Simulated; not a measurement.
**PbO (Litharge): equation of state with r2SCAN**

PbO (Litharge):

```
Pb O
1.0
     3.99000    0.00000    0.00000
     0.00000    3.99000    0.00000
     0.00000    0.00000    5.01000
Pb O
2 2
Direct
  0.50000 0.00000 0.76000
  0.00000 0.50000 0.24000
  0.50000 0.50000 0.00000
  0.00000 0.00000 0.00000
```

```yaml
Program: an electronic-structure code
Task: equation of state
Functional: r2SCAN
Potentials_or_basis: all-electron LAPW, scalar-relativistic
Basis_error_allowed: 0.002 eV/atom
k_mesh: 7 × 7 × 6
Occupations: fermi-dirac, width 0.05 eV
Spin: no spin polarisation
```

The equilibrium volume is 19.86 Å³/atom, the bulk modulus at fixed shape and positions is 87 GPa and the pressure derivative of the bulk modulus is 4.5.

Energy against volume, from the lowest point:
| volume (Å³/atom) | energy (meV/atom) |
| --- | --- |
| 18.744 | 18.91 |
| 19.142 | 7.50 |
| 19.541 | 1.38 |
| 19.940 | 0.00 |
| 20.339 | 2.85 |
| 20.738 | 9.51 |
| 21.136 | 19.55 |

All runs of the series together: 3.4 min on 2 threads of Arm Neoverse V2, on a shared host.

Caveat: the cell was scaled at fixed shape and fractional positions, which overstates the stiffness of a crystal with free parameters, most of all of layers and chains. Spin-orbit coupling is left out, which matters for the levels of Pb.
